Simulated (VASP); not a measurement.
A run of VASP 6.6.1 is set up as follows.

Contents of INCAR:

```
PREC = Accurate ; ENCUT = 700
EDIFF = 1E-6 ; ISMEAR = 0
SIGMA = 0.1 ; LREAL = False
LASPH = True ; NELM = 60
ALGO = Fast ; ISIF = 2
LWAVE = False ; LCHARG = True
GGA = PS ; LELF = True
LVHAR = True ; NBANDS = 25
```

KPOINTS

```
regular mesh
0
Gamma
  15 15 8
```

File POSCAR:

```
ZrN
1.0
    3.1643600000      0.0000000000      0.0000000000
   -1.5821800000      2.7404200000      0.0000000000
    0.0000000000      0.0000000000      5.4418100000
Zr N
2 2
Direct
    0.6666700000      0.3333300000      0.7499600000
    0.3333300000      0.6666700000      0.2500400000
    0.0000000000      0.0000000000      0.0000000000
    0.0000000000      0.0000000000      0.5000000000
```

Potentials or basis: VASP PAW PBE potentials, release 64 (Zr_sv, N).

Launch:

```console
$ cat potpaw_PBE.64/Zr_sv/POTCAR potpaw_PBE.64/N/POTCAR > POTCAR
$ mpirun -np 1 vasp_std > vasp.out
```

(1) Estimate the pressure.

(2) Estimate the largest force.

## Answers

(1) 0.0 GPa.

(2) 0.003 eV/Å.

Caveat: the PAW data sets were made with another functional, which shifts forces and pressure a little.

Time and hardware: the PBEsol single point behind this (4 atoms in its input) needed 13 min of wall time on one MPI rank of Intel Xeon Platinum 8488C (Sapphire Rapids). The host was shared with other jobs.
